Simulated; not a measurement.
Crystal: SrNbO3.

```
Nb Sr O
1.0
     4.06969    0.00000    0.00000
     0.00000    4.06969    0.00000
     0.00000    0.00000    4.06969
Nb Sr O
1 1 3
Direct
  0.00000 0.00000 0.00000
  0.50000 0.50000 0.50000
  0.50000 0.00000 0.00000
  0.00000 0.00000 0.50000
  0.00000 0.50000 0.00000
```

The cell comes from a database or a generator and needn't be the stable form of this composition.

| Quantity | Value |
| --- | --- |
| Program | unnamed code |
| Task | single point |
| Functional | PBE |
| Potentials or basis | all-electron LAPW, scalar-relativistic |
| Cutoff | 378 eV (chosen from the basis error) |
| Basis error allowed | 0.001 eV/atom |
| k mesh | 7 × 7 × 7 |
| Occupations | fermi-dirac, width 0.05 eV |
| Spin | no spin polarisation |

On this cell: pressure -1.1 GPa; largest force zero by symmetry; band gap on the k mesh none (metal or under the smearing width).

The same run follows on a disturbed copy (atoms moved at random, drawn with an rms of 0.05 Å):

```xyz
5
Lattice="4.0697 0.0000 0.0000 0.0000 4.0697 0.0000 0.0000 0.0000 4.0697" Properties=species:S:1:pos:R:3 pbc="T T T"
Nb    0.0035   -0.0381    0.0264
Sr    2.0381    2.0963    2.0152
O     2.0736   -0.0612    0.0183
O    -0.0234   -0.0088    2.0484
O    -0.0665    2.0376   -0.0461
```

Q: What changes?

A: The energy (extrapolated to zero smearing) moves by +15.7 meV/atom; pressure -0.7 GPa; largest force 0.928 eV/Å; band gap on the k mesh none (metal or under the smearing width).

Forces in eV/Å, atoms in the order of the input:
```
Nb   0.006  0.662 -0.532
Sr   0.078 -0.149  0.124
O   -0.907  0.184  0.076
O    0.306 -0.080 -0.060
O    0.517 -0.616  0.391
```

Stress tensor (GPa, compression positive):
```
-0.65 -0.07 -0.01
-0.07 -0.51 -0.06
-0.01 -0.06 -0.83
```

Caveats: an odd number of electrons without spin polarisation forces a metal; a magnetic or distorted state may lie lower.

Of two timed runs behind this (PBE single point; inputs of 5 atoms), the shorter needed 9.5 s of wall time and the longer 2.5 min, on 4 threads of Arm Neoverse V2. Launch command: `dft run input.yaml --threads 4 --pin off --max-ram 12288MiB --backend cpu --events-out ev --progress --plain --runs-dir out`. The hosts were shared, and the program was a development build.
